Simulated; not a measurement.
## YSi₂Rh₂ (I4/mmm) under several functionals

Plane-wave DFT with scalar-relativistic PAW potentials. The same structure was relaxed (cell and atoms, symmetry kept) in separate runs at each level. No spin polarisation.

Q: How do the levels LDA, PBE, PBE+D3(BJ), PBEsol, r2SCAN compare?

A:
```tsv
level	cutoff (eV)	k mesh	V (Å³/atom)	a (Å)	c (Å)	B0 (GPa)
LDA	420	12×12×12	15.632	3.984	9.847	–
PBE+D3(BJ)	420	12×12×12	15.950	4.015	9.895	–
PBEsol	420	12×12×12	15.968	4.012	9.921	167
r2SCAN	500	12×12×12	16.251	4.040	9.954	–
PBE	420	12×12×12	16.471	4.058	10.005	–
```

The usual order of volumes, LDA < PBEsol < PBE, holds here (15.632, 15.968, 16.471 Å³/atom). As a rule LDA overbinds; PBEsol, built on the gradient expansion of slowly varying densities, lies between LDA and PBE; PBE's stronger gradient term for exchange weakens bonds. Adding D3 to PBE changes the volume by -3.2 %; the term is attractive, so it pulls cells in. In metals the pairwise form ignores screening by the conduction electrons, so it can pull in too far. r2SCAN lies 1.3 % under PBE in volume.

Run times: 9 of the runs behind this (inputs of 5 atoms) took 1.9 to 3.8 min of wall time each (median 2.5 min), on one thread of Arm Neoverse V1 or Intel Xeon Platinum 8259CL (Skylake/Cascade Lake). The hosts were shared, and the program was a development build.
